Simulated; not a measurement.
# Field gradients at the nuclei in Rb3LuP2O8

The cell is a Materials Project structure (computed, not necessarily an observed phase), atoms as given.

```yaml
crystal:
  lattice:
    - [5.61421, 0.00000, 0.00000]
    - [-2.80710, 4.86205, 0.00000]
    - [0.00000, 0.00000, 8.05688]
  atoms:
    - { symbol: Rb, position: [0.00000, 0.00000, 0.50000] }
    - { symbol: Rb, position: [0.33333, 0.66667, 0.25546] }
    - { symbol: Rb, position: [0.66667, 0.33333, 0.74454] }
    - { symbol: Lu, position: [0.00000, 0.00000, 0.00000] }
    - { symbol: P, position: [0.33333, 0.66667, 0.77989] }
    - { symbol: P, position: [0.66667, 0.33333, 0.22011] }
    - { symbol: O, position: [0.63270, 0.81635, 0.84541] }
    - { symbol: O, position: [0.18365, 0.36730, 0.84541] }
    - { symbol: O, position: [0.18365, 0.81635, 0.84541] }
    - { symbol: O, position: [0.36730, 0.18365, 0.15459] }
    - { symbol: O, position: [0.81635, 0.63270, 0.15459] }
    - { symbol: O, position: [0.81635, 0.18365, 0.15459] }
    - { symbol: O, position: [0.33333, 0.66667, 0.59205] }
    - { symbol: O, position: [0.66667, 0.33333, 0.40795] }
```

Atoms are numbered from 1 in the order listed; like atoms form one site, named after its first atom.

The numbers come from a DFT calculation (PBE, plane waves and PAW, scalar-relativistic, 420 eV cutoff, Γ-centred 5×5×3 k-points, Fermi–Dirac smearing 0.02 eV).

Conventions: |V_zz| ≥ |V_yy| ≥ |V_xx|, η = (V_xx − V_yy)/V_zz, C_Q = eQV_zz/h. Directions are in the Cartesian axes of the cell vectors above, for the atom listed; none is given where the gradient is under 0.02 or η is above 0.95.

| site | first atom | first shell | V_zz (10²¹ V/m²) | η | direction of V_zz (x, y, z) |
| --- | --- | --- | --- | --- | --- |
| Rb1 | 1 | 12 O at 3.31–3.33 Å | 0.23 | 0.00 | 0.00 0.00 1.00 |
| Rb2 | 2 | 7 O at 2.71–2.93 Å | -0.20 | 0.00 | 0.00 0.00 1.00 |
| Lu | 4 | 6 O at 2.18 Å | 7.51 | 0.00 | 0.00 0.00 1.00 |
| P | 5 | 4 O at 1.51–1.55 Å | -2.27 | 0.00 | 0.00 0.00 1.00 |
| O7 | 7 | 1 P at 1.55 Å, 1 Lu at 2.18 Å, angle 165°; also 3 Rb at 2.93–3.31 Å | 8.70 | 0.02 | 0.82 0.47 0.32 |
| O13 | 13 | 1 P at 1.51 Å; also 4 Rb at 2.71–3.33 Å | 7.21 | 0.00 | 0.00 0.00 1.00 |

An axis of threefold or higher order runs through Rb1, Rb2, Lu, P and O13, so V_zz lies along it and η is zero. At O7 V_zz points along the shorter of its two bonds, to P (within 2°).

At this cell the PBE pressure is 5 GPa, so with PBE the cell would grow if it were relaxed. The entry's cell may itself be off. The largest force is 0.8 eV/Å, so the atoms aren't at the calculated equilibrium and relaxing them would move these values. Without spin–orbit coupling the gradients at and beside Lu can be off by some per cent, at some sites by more.

The run took 13 s of wall time (13 s of CPU time) and 0.7 GiB at its peak, on 1 thread of Intel Xeon 6975P-C (Granite Rapids) (x86_64; 48 cores open to the job, memory cap 2.5 GiB, no GPU), a shared host with a load of 0.6 a core.
